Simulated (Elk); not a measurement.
Input of an Elk 11.2.3 (patched build) run:

Contents of elk.in:

```
tasks
  0
  21

xctype
  3

rgkmax
  8.0

gmaxvr
  14.0

lmaxapw
  9

lmaxo
  8

nrmtscf
  1.5

nempty
  8

epspot
  1e-06

epsengy
  1e-05

maxscl
  120

stype
  3

swidth
  0.001837466

tforce
  .true.

plot1d
  6 80
  0.0 0.0 0.0
  0.5 -0.5 0.5
  0.0 0.0 0.5
  0.0 0.0 0.0
  0.25 0.25 0.25
  0.5 -0.5 0.5

sppath
  './'

avec
  -3.10104057051 3.10104057051 3.10104057051
  3.10104057051 -3.10104057051 3.10104057051
  3.10104057051 3.10104057051 -3.10104057051

atoms
  1
  'Ti.in'
  1
  0.0000000000 0.0000000000 0.0000000000   0.000 0.000 0.000

ngridk
  11 11 11
```

Contents of Ti.in:

```
 'Ti'                                       : spsymb
 'titanium'                                 : spname
  -22.0000                                  : spzn
   87256.20317                              : spmass
  0.426401E-06    2.4000    49.1981    500    : rminsp, rmt, rmaxsp, nrmt
   9                                        : nstsp
   1   0   1   2.00000  T                   : nsp, lsp, ksp, occsp, spcore
   2   0   1   2.00000  T
   2   1   1   2.00000  T
   2   1   2   4.00000  T
   3   0   1   2.00000  F
   3   1   1   2.00000  F
   3   1   2   4.00000  F
   3   2   2   2.00000  F
   4   0   1   2.00000  F
   1                                        : apword
    0.1500   0  F                           : apwe0, apwdm, apwve
   0                                        : nlx
   5                                        : nlorb
   0   2                                    : lorbl, lorbord
    0.1500   0  F                           : lorbe0, lorbdm, lorbve
    0.1500   1  F
   1   2                                    : lorbl, lorbord
    0.1500   0  F                           : lorbe0, lorbdm, lorbve
    0.1500   1  F
   2   2                                    : lorbl, lorbord
    0.1500   0  F                           : lorbe0, lorbdm, lorbve
    0.1500   1  F
   0   2                                    : lorbl, lorbord
    0.1500   0  F                           : lorbe0, lorbdm, lorbve
   -2.2872   0  T
   1   2                                    : lorbl, lorbord
    0.1500   0  F                           : lorbe0, lorbdm, lorbve
   -1.4164   0  T
```

Potentials or basis: APW+lo.

Run with:

```bash
$ OMP_NUM_THREADS=2 elk
```

**Question.** Predict the density of states at the Fermi level.

**Answer.** 2.73 states/eV per cell.

**Question.** Estimate the band gap along the path.

**Answer.** None (metal or under the smearing width).

Levels at the corners of the path, in eV from the Fermi level:
| point | band 3 | band 4 | band 5 | band 6 | band 7 | band 8 | band 9 | band 10 |
| --- | --- | --- | --- | --- | --- | --- | --- | --- |
| Γ | -32.11 | -32.11 | -5.83 | 0.95 | 0.95 | 0.95 | 2.69 | 2.69 |
| H | -32.57 | -32.57 | -2.03 | -2.03 | 3.86 | 3.86 | 3.86 | 8.29 |
| N | -32.32 | -32.12 | -2.40 | -0.40 | 1.19 | 2.67 | 3.02 | 4.20 |
| Γ | -32.11 | -32.11 | -5.83 | 0.95 | 0.95 | 0.95 | 2.69 | 2.69 |
| P | -32.44 | -32.44 | -0.59 | -0.59 | -0.59 | 3.07 | 3.07 | 9.00 |
| H | -32.57 | -32.57 | -2.03 | -2.03 | 3.86 | 3.86 | 3.86 | 8.29 |

Timing: the LDA band structure behind this took 6.5 s on 2 threads of Arm Neoverse V1. The host was shared with other jobs.
